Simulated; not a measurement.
## Turning moments in MgNi3C

MgNi3C is taken as an experimental structure (space group Pm-3m, primitive cell doubled), 10 atoms in the cell. Source: COD entry 1100063; the sample's temperature and pressure aren't taken into account, and it need not be the stable phase.

```
CELL_PARAMETERS angstrom
3.80890 0.00000 0.00000
0.00000 3.80890 0.00000
0.00000 0.00000 7.61780
ATOMIC_POSITIONS crystal
Mg 0.00000 0.00000 0.00000
Mg 0.00000 0.00000 0.50000
C 0.50000 0.50000 0.25000
C 0.50000 0.50000 0.75000
Ni 0.00000 0.50000 0.25000
Ni 0.00000 0.50000 0.75000
Ni 0.50000 0.00000 0.25000
Ni 0.50000 0.00000 0.75000
Ni 0.50000 0.50000 0.00000
Ni 0.50000 0.50000 0.50000
```

Numbers behind element symbols give the atom's place in this list.

All numbers below come from an electronic-structure code, DFT, PBE, PAW, plane waves, scalar-relativistic.

```yaml
Plane-wave_cutoff: 420 eV
k-point_mesh: 3×3×2 (Γ-centred)
Occupations: Fermi–Dirac smearing, 0.1 eV
Valence_electrons: 136
```

Site moments are integrals over atomic spheres and don't add up to the total.

The mesh is coarse, so energy differences (and at times their sign) aren't converged.

Spins are non-collinear (locally collinear form of the functional); moments are vectors (x, y, z) in μB. Without spin–orbit coupling a common rotation of all moments costs nothing, so only their relative directions matter.

A converged state need not be the lowest one of the cell; “lowest” counts the 10 runs made.

Command:
```sh
dft run input.yaml --threads 4 --pin off --max-ram 9216MiB --backend cpu --events-out ev --progress --plain --runs-dir out
```

Machine: 4 threads of Arm Neoverse V1 (shared host).

A converged run took 16 to 66 s.

```tsv
starting vectors	settings	outcome	final moments	F − F(lowest) (meV/atom)
Ni5 (0.00, 0.00, 2.00), Ni6 (0.00, 0.00, 2.00), Ni7 (0.00, 0.00, 2.00), Ni8 (0.00, 0.00, 2.00), Ni9 (0.00, 0.00, 2.00), Ni10 (0.00, 0.00, 2.00)	parallel moments along z	converged in 21 iterations	no moments	0.0
Ni5 (0.00, 0.00, 2.00), Ni6 (0.00, 0.00, -2.00), Ni7 (0.00, 0.00, -2.00), Ni8 (0.00, 0.00, 2.00), Ni9 (0.00, 0.00, 2.00), Ni10 (0.00, 0.00, 2.00)	opposed moments +--+++ along z	converged in 24 iterations	no moments	0.0
Ni5 (2.00, 0.00, 0.00), Ni6 (-2.00, 0.00, 0.00), Ni7 (2.00, 0.00, 0.00), Ni8 (-2.00, 0.00, 0.00), Ni9 (0.00, -2.00, 0.00), Ni10 (0.00, 2.00, 0.00)	flat spiral with wave vector (0 0 1) of the cell	converged in 30 iterations	no moments	0.0
Ni5 (1.11, -1.08, 1.26), Ni6 (1.71, -1.03, 0.07), Ni7 (-0.67, -1.70, 0.81), Ni8 (0.98, -1.28, -1.18), Ni9 (0.99, 1.74, 0.01), Ni10 (-0.99, 1.03, 1.40)	moments in random directions	converged in 41 iterations	no moments	0.0
Ni5 (0.35, 0.00, 1.97), Ni6 (0.35, 0.00, -1.97), Ni7 (0.35, 0.00, -1.97), Ni8 (0.35, 0.00, 1.97), Ni9 (0.35, 0.00, 1.97), Ni10 (0.35, 0.00, 1.97)	moments +--+++ canted by 10 degrees	converged in 28 iterations	no moments	0.0
Ni5 (1.24, -1.27, -0.92), Ni6 (0.34, 0.65, -1.86), Ni7 (0.78, -1.83, 0.20), Ni8 (-1.71, 0.79, -0.68), Ni9 (0.25, -1.71, 1.01), Ni10 (1.87, -0.06, 0.71)	moments in random directions	converged in 40 iterations	no moments	0.0
Ni5 (0.00, 0.00, 2.00), Ni6 (0.00, 0.00, 2.00), Ni7 (0.00, 0.00, -2.00), Ni8 (0.00, 0.00, -2.00), Ni9 (0.00, 0.00, -2.00), Ni10 (0.00, 0.00, -2.00)	opposed moments ++---- along z	converged in 26 iterations	no moments	0.0
Ni5 (0.00, 0.00, 2.00), Ni6 (0.00, 0.00, 2.00), Ni7 (0.00, 0.00, 2.00), Ni8 (0.00, 0.00, 2.00), Ni9 (0.00, 0.00, -2.00), Ni10 (0.00, 0.00, -2.00)	opposed moments ++++-- along z	converged in 22 iterations	no moments	0.0
Ni5 (1.53, 0.00, 1.29), Ni6 (-1.53, 0.00, 1.29), Ni7 (1.53, 0.00, 1.29), Ni8 (-1.53, 0.00, 1.29), Ni9 (1.53, 0.00, 1.29), Ni10 (-1.53, 0.00, 1.29)	parallel moments fanned out by 50 degrees	converged in 23 iterations	no moments	0.0
Ni5 (-1.61, -1.12, 0.40), Ni6 (1.57, -1.22, -0.16), Ni7 (-1.70, -0.50, 0.93), Ni8 (-1.33, -1.47, -0.24), Ni9 (-1.38, -0.84, -1.18), Ni10 (0.78, -0.10, 1.84)	moments in random directions, preconditioner LDOS	converged in 25 iterations	no moments	0.0
```

All converged runs end at the same energy, within 0.2 meV/atom.
